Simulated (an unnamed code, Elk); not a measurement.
# Core holes on Sc in ScBi

```
CELL_PARAMETERS angstrom
0.00000 3.01210 3.01210
3.01210 0.00000 3.01210
3.01210 3.01210 0.00000
ATOMIC_POSITIONS crystal
Sc 0.50000 0.50000 0.50000
Bi 0.00000 0.00000 0.00000
```

The cell is Materials Project entry mp-570632, used as a structure alone.

All numbers are LDA results (scalar-relativistic) from Elk 11.2.3 (with local patches), with a Γ-centred 7×7×7 k mesh, Fermi–Dirac smearing of 0.082 eV, R·Kmax = 7, lmax = 8, sphere radii Sc 2.49, Bi 2.91 bohr, no spin polarisation. Methods: all-electron APW+lo with Dirac cores.

Spin–orbit coupling is left out of the bands (the Dirac cores keep it), which matters for the heavy atoms. Elk's basis wasn't converged run by run.

Part or all of an electron is taken from a core state of atom 1 (Sc) and put into the lowest empty bands, so the cell stays neutral. The hole repeats at 4.3 Å and is shared by both spins, which makes its energy higher than that of a spin-polarised hole, most of all for deep s shells.

```tsv
hole	ground-state level below the Fermi level (eV)	ΔE per electron (eV)	level below the new Fermi level (eV)	valence charge drawn into the sphere (e)
0.25 in 2s	467.94	471.60	475.16	0.276
0.50 in 2s	467.94	475.08	481.86	?
1.00 in 2s	467.94	481.66	494.44	1.177
```

Problem. Give the missing entry: row "0.50 in 2s", column "valence charge drawn into the sphere (e)".

Solution. 0.570.

Problem. Which two entries should agree by Slater's transition-state argument, and do they?

Solution. The level at half a hole and the energy of the whole hole: 481.86 against 481.66 eV, a difference of 0.20 eV. The whole hole costs 13.7 eV more than the depth of the ground-state level.

Problem. What does the unnamed code give on PAW files with a hole dataset, in the same cell and mesh (cutoff 420 eV, files made under PBE, valence without spin)?

Solution. 2s 480.23 eV. 

Wall-clock times with 2 atoms in the input: unnamed code, 3.6 s, on one thread of Arm Neoverse V1. The hosts were shared with other jobs. The unnamed code was a development build.
